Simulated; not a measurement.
Levels of theory on LaGaO₃ (COD cell start)

The compound was started in one structure type and brought to zero pressure at each level (plane-wave PAW code unnamed, Gaussian smearing of 0.05 eV, scalar-relativistic unless SOC, spin–orbit coupling, is named).

The start was a cell as deposited in COD.

The cell at PBE (neighbours within 15 % of each site's shortest distance, so a longer bond may be listed from one end only): The structure is trigonal, space group R-3c (No. 167). The conventional cell has a = 5.595 Å, b = 5.595 Å, c = 13.461 Å, α = 90.00°, β = 90.00°, γ = 120.00°. La (site symmetry 32) is surrounded by 3 O at 2.41 Å. Around Ga (site symmetry -3) lie 6 O at 2.00 Å. Around O (site symmetry 2) lie 2 Ga at 2.00 Å.

| level | cutoff (eV) | k-mesh | final group | a (Å) | c (Å) | V (Å³/atom) | gap (eV) | B0 (GPa) | E_f (eV/atom) |
| --- | --- | --- | --- | --- | --- | --- | --- | --- | --- |
| PBE | 420 | 6×6×6 | R-3c | 5.595 | 13.461 | 12.16 | 3.36 | 161 | -2.64 |
| r²SCAN | 500 | 4×4×4 | R-3c | 5.531 | 13.352 | 11.79 | 4.45 | 187 | -2.96 |

Volumes against PBE: r²SCAN −3.1 %. r²SCAN widens the gap by 1.09 eV over PBE, as meta-GGAs in the generalised Kohn–Sham scheme often do. The formation energy spans 0.32 eV/atom over the functionals (r²SCAN lowest, PBE highest); the spread holds the functional's effect on the elements as well as on the compound.

Spin–orbit coupling is left out, which matters for the heaviest elements here. All functionals run on datasets generated with PBE. Gaps are (generalised) Kohn–Sham gaps. E_f is the formation energy from the elements run alike, at 0 K, without zero-point energy or any correction for the binding of gas molecules; it is good to about 0.01 eV/atom as a calculation.

All runs used the PAW datasets of the set soft_2.

Wall-clock times with 10 atoms in the input, where recorded: r2SCAN single point, 8 s; r2SCAN fixed-volume relaxation (5 runs), 7 to 9.5 s each; PBE fixed-volume relaxation (7 runs), 15 to 23 s each; PBE single point, 23 s. They ran on 4 threads of Arm Neoverse V1 or Intel Xeon 6975P-C (Granite Rapids). Launch command: `dft run input.yaml --threads 4 --pin off --max-ram 8192MiB --backend cpu --events-out ev --progress --plain --runs-dir out`. Each time covers all that its run computed. The hosts were shared, and the program was a development build.
